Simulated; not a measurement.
Wanted: the native input for a run.

- Task: projected density of states
- Functional: r2SCAN
- Potentials or basis: built-in PAW
- Cutoff: 500 eV (not typed: the program's choice for these potentials)
- k mesh: 6 × 6 × 4
- Occupations: fermi-dirac, width 0.05 eV
- Spin: no spin polarisation

The system is TiW.

```
CELL_PARAMETERS angstrom
1.59373 -2.25463 0.00000
1.59373 2.25463 0.00000
0.00000 0.00000 4.46812
ATOMIC_POSITIONS crystal
W 0.50000 0.50000 0.50000
Ti 0.00000 0.00000 0.00000
```

The cell comes from a database or a generator and needn't be the stable form of this composition.

One way to write it, as run:

input.yaml

```yaml
crystal:
  lattice:
    - [1.59372522, -2.2546343387, 0.0]
    - [1.59372522, 2.2546343387, 0.0]
    - [0.0, 0.0, 4.4681168022]
  atoms:
    - { symbol: W, position: [0.5, 0.5, 0.5] }
    - { symbol: Ti, position: [0.0, 0.0, 0.0] }
hamiltonian:
  xc: r2scan
  pseudopotentials: { kind: paw }
kpoints:
  mp_grid: { grid: [6, 6, 4] }
scf:
  occupations: { method: fermi_dirac, width: 0.05 }
  n_extra_bands: 6
output:
  forces: true
  stress: true
  eigenvalues: true
  dos: { projected: true, de: 0.05, nscf_kmesh: { grid: [9, 9, 6] } }
```

Potentials or basis: built-in PAW.

Run with:

```sh
$ dft run input.yaml --threads 2 --pin off --max-ram 5632MiB --backend cpu --events-out ev --progress --plain --runs-dir out
```

Results of the run:

- Pressure: 0.1 GPa
- Band gap on the k mesh: none (metal or under the smearing width)
- Density of states at the Fermi level: 2.87 states/eV per cell

Caveat: the k mesh is coarse (spacing up to 0.40 Å⁻¹), so the values aren't converged; the PAW data sets come from PBE, with cores solved anew for the run's functional, which leaves a small shift of forces and pressure.

It took 8.2 s on 2 threads of AMD EPYC (Zen 3), with other jobs on the host, peak memory 0.44 GiB.
